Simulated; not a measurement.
**TaRu: the effect of functional**

The system is TaRu.

```
Ta Ru
1.0
     3.12194    0.00000    0.00000
     0.00000    3.12194    0.00000
     0.00000    0.00000    3.12194
Ta Ru
1 1
Direct
  0.50000 0.50000 0.50000
  0.00000 0.00000 0.00000
```

The cell isn't the ideal one: volume scaled by 0.94.

Alike in all runs:

| Property | Result |
| --- | --- |
| Program | unnamed code |
| Task | single point |
| Potentials or basis | built-in PAW |
| k mesh | 8 × 8 × 8 |
| Occupations | fermi-dirac, width 0.05 eV |
| Spin | no spin polarisation |

```csv
functional,cutoff,pressure (GPa)
LDA,420 eV (not typed: the program's choice for these potentials),?
PBEsol,420 eV (not typed: the program's choice for these potentials),5.3
r2SCAN,500 eV (not typed: the program's choice for these potentials),9.3
```

Task: What does the run with functional LDA give?

Result: Pressure -0.5 GPa.

Caveats: the PAW data sets come from PBE, with cores solved anew for the run's functional, which leaves a small shift of forces and pressure.

Wall time of the runs with 2 atoms in the input: LDA single point, 5.2 s; PBEsol single point, 6.3 s; r2SCAN single point, 9.2 s. They ran on 2 threads of Intel Xeon at 2.5 GHz (Skylake/Cascade Lake). This isn't a like-for-like benchmark. The hosts were shared, so the times are rough. The program was a development build.
